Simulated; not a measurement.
A plane-wave DFT run (scalar-relativistic PAW potentials unless the input names others): input and command.

```yaml
crystal:
  lattice:
    - [3.4597693508, -5.9921699262, 0.0256467974]
    - [3.4597693508, 5.9921699262, 0.0256467974]
    - [-2.0612100187, 0.0, 7.2876954203]
  atoms:
    - { symbol: Rh, position: [0.8332915281, 0.1667084719, 0.0] }
    - { symbol: Rh, position: [0.1667084719, 0.8332915281, 0.0] }
    - { symbol: I, position: [0.9181456414, 0.5597640216, 0.2062831794] }
    - { symbol: I, position: [0.0818543586, 0.4402359784, 0.7937168206] }
    - { symbol: I, position: [0.4402359784, 0.0818543586, 0.7937168206] }
    - { symbol: I, position: [0.5597640216, 0.9181456414, 0.2062831794] }
    - { symbol: I, position: [0.2017603408, 0.2017603408, 0.206314477] }
    - { symbol: I, position: [0.7982396592, 0.7982396592, 0.793685523] }
basis:
  ecutwfc: 420
kpoints:
  mp_grid: { grid: [6, 6, 4] }
hamiltonian:
  xc: pbe
scf:
  occupations: { method: gaussian, width: 1.0 }
  max_iter: 60
output:
  forces: true
  eigenvalues: true
  stress: true
relax:
  adjacent_minimum: "off"
  f_tol: 0.01
  max_steps: 80
  cell: { stress_tol: 0.05 }
```

```bash
dft run input.yaml --threads 4 --pin off --max-ram 10240MiB --backend cpu --events-out ev --progress --plain --runs-dir out
```

Abridged log:
```
The last accepted step is kept in <dir> (removed where the run ends without a failure and the disk answers)
band count auto-derived: 93 (N_el = 136.0; filled up to band 68; 82 by the electrons, moments and atoms)
Pseudopotentials: kind: paw
Pseudopotential: Rh, paw, valence charge 17, recommended cutoff 420 eV (normal)
Pseudopotential: I, paw, valence charge 17, recommended cutoff 420 eV (normal)
Functional definition: PBE
Crystal: 8 atoms, lattice volume = 302.804 Å³
Basis set: ecut = 420 eV, 5943 PW (Γ), exchange–correlation on 96×96×108 points (8 copies of the dense FFT grid, shifted against one another)
Bands: 93, of which v1, the nominal top of the filled ones, is band 68 counted from 1 (67 counted from 0)
Symmetry: 4 space group operations
Space group: C2/m (ITA 12), of the structure as read, at distance tolerance 6.7e-5 Å
k-points: 47 of 144
Initial density: superposition of atomic densities (neutral atoms: chi_scale 0, normalization atom), corrected by the library's trained network
Initial wavefunctions: pseudopotential atomic-orbital guess
Functional: x = pbe(κ = 0.804, μ = 0.21951497), c = pbe(β = 0.06672455)
SCF iter   1: F=—  HF=-57886.182849 eV  |F-HF|=—  |Δ(HF+E_count)|=         —  Δρ=8.67e-3  dr2=9.69e-2  ethr=1.77e-3  ⟨swp⟩=10.4  Hψ=21233  notcnv=0
SCF iter   2: F=—  HF=-57886.174459 eV  |F-HF|=—  |Δ(HF+E_count)|=   8.39e-3  Δρ=1.46e-3  dr2=1.46e-2  ethr=7.12e-5  ⟨swp⟩=2.6  Hψ=7566  notcnv=0
SCF iter   3: F=—  HF=-57886.172782 eV  |F-HF|=—  |Δ(HF+E_count)|=   1.68e-3  Δρ=1.09e-3  dr2=5.33e-3  ethr=1.07e-5  ⟨swp⟩=2.0  Hψ=7059  notcnv=0
SCF iter   4: F=—  HF=-57886.171347 eV  |F-HF|=—  |Δ(HF+E_count)|=   1.43e-3  Δρ=3.19e-4  dr2=2.73e-4  ethr=3.92e-6  ⟨swp⟩=3.0  Hψ=9033  notcnv=0
SCF iter   5: F=—  HF=-57886.171267 eV  |F-HF|=—  |Δ(HF+E_count)|=   7.94e-5  Δρ=8.35e-5  dr2=3.22e-5  ethr=2.01e-7  ⟨swp⟩=3.0  Hψ=8134  notcnv=0
SCF iter   6: F=—  HF=-57886.171520 eV  |F-HF|=—  |Δ(HF+E_count)|=   2.53e-4  Δρ=1.92e-5  dr2=1.32e-6  ethr=2.37e-8  ⟨swp⟩=3.0  Hψ=7807  notcnv=0
SCF iter   7: F=-57886.171520 eV  HF=-57886.171520 eV  |F-HF|=9.86e-9  |Δ(HF+E_count)|=   2.70e-7  Δρ=4.17e-6  dr2=4.33e-8  ethr=7.35e-11  ⟨swp⟩=11.2  Hψ=27004  notcnv=0
SCF 1 converged in 7 iterations: F = -57886.171520 eV  dr2 = 4.33e-8
relax step   1: F+E_penalty+E_count = -57886.17152000 eV  Δ(F+E_penalty+E_count) = +0.000e0 eV  max|allowed force component| = 2.535e-1 eV/Å  Δτ_max = 0.0000 Å  P = +1.200 GPa  Ω = 302.804 Å³  (7 SCF iters, dr2 threshold 1.00e-7 eV, accepted)
Crystal: 8 atoms, lattice volume = 307.092 Å³
   ...
SCF iter   6: F=-57886.213843 eV  HF=-57886.213843 eV  |F-HF|=2.91e-11  |Δ(HF+E_count)|=  9.02e-10  Δρ=3.78e-7  dr2=3.64e-10  ethr=6.14e-12  ⟨swp⟩=5.1  Hψ=15900  notcnv=0
SCF 8 converged in 6 iterations: F = -57886.213843 eV  dr2 = 3.64e-10
relax step   8: F+E_penalty+E_count = -57886.21384262 eV  Δ(F+E_penalty+E_count) = -1.881e-4 eV  max|allowed force component| = 7.719e-4 eV/Å  Δτ_max = 0.0050 Å  P = -0.003 GPa  Ω = 299.959 Å³  energy of the carried Pulay correction = +4.586e-4 eV  (6 SCF iters, dr2 threshold 8.35e-9 eV, accepted)
Basis set: ecut = 420 eV, 5847 PW (Γ), exchange–correlation on 96×96×100 points (8 copies of the dense FFT grid, shifted against one another)
Initial wavefunctions: pseudopotential atomic-orbital guess (no wavefunctions were taken with the density)
SCF iter   1: F=—  HF=-57886.190277 eV  |F-HF|=—  |Δ(HF+E_count)|=         —  Δρ=4.20e-4  dr2=2.27e-5  ethr=1.31e-6  ⟨swp⟩=5.1  Hψ=33190  notcnv=0
SCF iter   2: F=—  HF=-57886.213374 eV  |F-HF|=—  |Δ(HF+E_count)|=   2.31e-2  Δρ=3.48e-5  dr2=1.45e-5  ethr=1.67e-8  ⟨swp⟩=2.4  Hψ=5997  notcnv=0
SCF iter   3: F=—  HF=-57886.213321 eV  |F-HF|=—  |Δ(HF+E_count)|=   5.29e-5  Δρ=2.60e-5  dr2=1.43e-6  ethr=1.07e-8  ⟨swp⟩=2.9  Hψ=8275  notcnv=0
SCF iter   4: F=—  HF=-57886.213371 eV  |F-HF|=—  |Δ(HF+E_count)|=   5.07e-5  Δρ=1.23e-5  dr2=8.71e-7  ethr=1.05e-9  ⟨swp⟩=2.0  Hψ=7255  notcnv=0
SCF iter   5: F=—  HF=-57886.213374 eV  |F-HF|=—  |Δ(HF+E_count)|=   2.32e-6  Δρ=2.11e-6  dr2=1.38e-8  ethr=6.40e-10  ⟨swp⟩=2.0  Hψ=7213  notcnv=0
SCF iter   6: F=—  HF=-57886.213374 eV  |F-HF|=—  |Δ(HF+E_count)|=   5.87e-8  Δρ=4.67e-7  dr2=6.48e-10  ethr=1.01e-11  ⟨swp⟩=2.0  Hψ=7379  notcnv=0
SCF iter   7: F=-57886.213374 eV  HF=-57886.213374 eV  |F-HF|=5.09e-11  |Δ(HF+E_count)|=  4.44e-10  Δρ=1.23e-7  dr2=4.45e-11  ethr=1.00e-12  ⟨swp⟩=4.6  Hψ=21568  notcnv=0
SCF 9 converged in 7 iterations: F = -57886.213374 eV  dr2 = 4.45e-11
SCF converged after 7 iterations
Free energy (F): -57886.213374 eV
Harris-Foulkes:  -57886.213374 eV  (|F-HF|=5.09e-11)
Internal energy: -57883.701630 eV  (E = F + TS)
E sigma→0 (E₀):  -57884.957502 eV
Entropy (-TS):   -2.511744 eV (-313.968 meV/atom)
Fermi energy:    6.523136 eV
--- Forces (eV/Å), atoms counted from 1 ---
  atom   1  Rh     0.00000000     0.00028097     0.00000000
  atom   2  Rh     0.00000000    -0.00028097     0.00000000
  atom   3  I      0.00064671    -0.00016743    -0.00033659
  atom   4  I     -0.00064671     0.00016743     0.00033659
  atom   5  I     -0.00064671    -0.00016743     0.00033659
  atom   6  I      0.00064671     0.00016743    -0.00033659
  atom   7  I      0.00044725     0.00000000    -0.00080935
  atom   8  I     -0.00044725     0.00000000     0.00080935
--- Stress (GPa, compression-positive) ---
       -0.003428       0.000000      -0.004227
        0.000000      -0.003116       0.000000
       -0.004227       0.000000      -0.002735
  P = ⅓ Tr σ = -0.0031 GPa (-0.031 kbar)
--- Relaxed structure (8 steps of the walk, 8 accepted, 1 SCFs on fresh bases) ---
  F+E_penalty+E_count = -57886.21337387 eV   max|allowed force component| = 8.093e-4 eV/Å   (the final SCF, on the basis selected at the relaxed cell)
  cell:  # Å, volume = 299.9591 Å³
    - [3.49913891, -6.05862031, 0.01852014]
    - [3.49913891, 6.05862031, 0.01852014]
    - [-2.09801415, 0.0, 7.06341898]
  atoms:
    - { symbol: Rh, position: [0.83330828, 0.16669171, 0.0] }
    - { symbol: Rh, position: [0.16669171, 0.83330828, 0.0] }
    - { symbol: I, position: [0.92287685, 0.56364552, 0.21605057] }
    - { symbol: I, position: [0.07712314, 0.43635447, 0.78394942] }
    - { symbol: I, position: [0.43635447, 0.07712314, 0.78394942] }
    - { symbol: I, position: [0.56364552, 0.92287685, 0.21605057] }
    - { symbol: I, position: [0.20410011, 0.20410011, 0.21680934] }
    - { symbol: I, position: [0.79589988, 0.79589988, 0.78319065] }
```

**Question.** What should be changed?

**Answer.** The fault is a smearing of electronvolts (scf.occupations: {"method": "gaussian", "width": 0.02} → {"method": "gaussian", "width": 1.0}, the first being the value of the sound run). Setting it back cures it. The run converged all the same, with an energy at zero smearing 67.27 meV/atom above the reference's, a relaxed volume of 37.49 Å³/atom, pressure 0.00 GPa, largest force 0.001 eV/Å, gap on the mesh 1.03 eV, so convergence alone doesn't show that an input is right. A reference run from the same start on usual settings converged, and the end of its own relaxation has a relaxed volume of 37.85 Å³/atom, pressure 0.01 GPa, largest force 0.001 eV/Å, gap on the mesh 1.11 eV.

Time: 3.9 min on 4 threads of Intel(R) Xeon(R) Platinum 8488C (Sapphire Rapids), with other jobs on the host, peak memory 1.5 GiB.